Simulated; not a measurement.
## How the vibrations of MgO change with volume

The calculation used DFT PBE, scalar-relativistic, plane waves, PAW. Cutoff 420 eV, 10×10×10 k-points (Γ-centred), fixed occupations. No spin polarisation. Phonons by linear response, acoustic sum rule imposed.

Equilibrium structure at this level:
```cif
data_structure
_symmetry_space_group_name_H-M 'Fm-3m'
_symmetry_Int_Tables_number 225
_cell_length_a 4.2538
_cell_length_b 4.2538
_cell_length_c 4.2538
_cell_angle_alpha 90.000
_cell_angle_beta 90.000
_cell_angle_gamma 90.000
_cell_volume 76.97
loop_
_atom_site_label
_atom_site_type_symbol
_atom_site_symmetry_multiplicity
_atom_site_Wyckoff_symbol
_atom_site_fract_x
_atom_site_fract_y
_atom_site_fract_z
_atom_site_occupancy
Mg1 Mg 4 a 0.00000 0.00000 0.00000 1
O1 O 4 b 0.50000 0.00000 0.00000 1
```

Cells at 0.98 and 1.02 times the equilibrium volume were relaxed in shape and atoms as far as symmetry leaves them free; γ = −d ln ν / d ln V, modes matched by rank.

Problem. Give the optical frequencies at Γ without the LO field (cm⁻¹) at the three volumes and the mode Grüneisen parameters.

Solution.
```csv
0.98 V,V,1.02 V,γ,degeneracy
383,365,346,2.54,3
```

Problem. What pressures hold the two strained cells, and what bulk modulus follows?

Solution. 3.13 GPa at 0.98 V and -2.84 GPa at 1.02 V, so B = −dP/d ln V ≈ 149 GPa.

Problem. How does the gap respond?

Solution. It is 4.65, 4.46 and 4.28 eV at 0.98, 1 and 1.02 V: dE_g/d ln V = -9.3 eV.

Problem. And the dielectric constants (a third of the trace)?

Solution. ε∞: 3.22, 3.24, 3.27; ε0: 10.5, 11.2, 12.0, in order of rising volume.

Wall times, where recorded: PBE single point (2 runs, 2 atoms), 0.44 to 0.45 s each on one thread of Intel Xeon 6975P-C (Granite Rapids); PBE phonon run (3 runs), 5.2 to 5.9 s each on one thread of Intel Xeon 6975P-C (Granite Rapids); PBE cell relaxation (2 atoms), 6.6 s on one thread of Intel Xeon at 2.5 GHz (Skylake/Cascade Lake). This isn't a like-for-like benchmark. The hosts were shared, so the times are rough. The program was a development build.
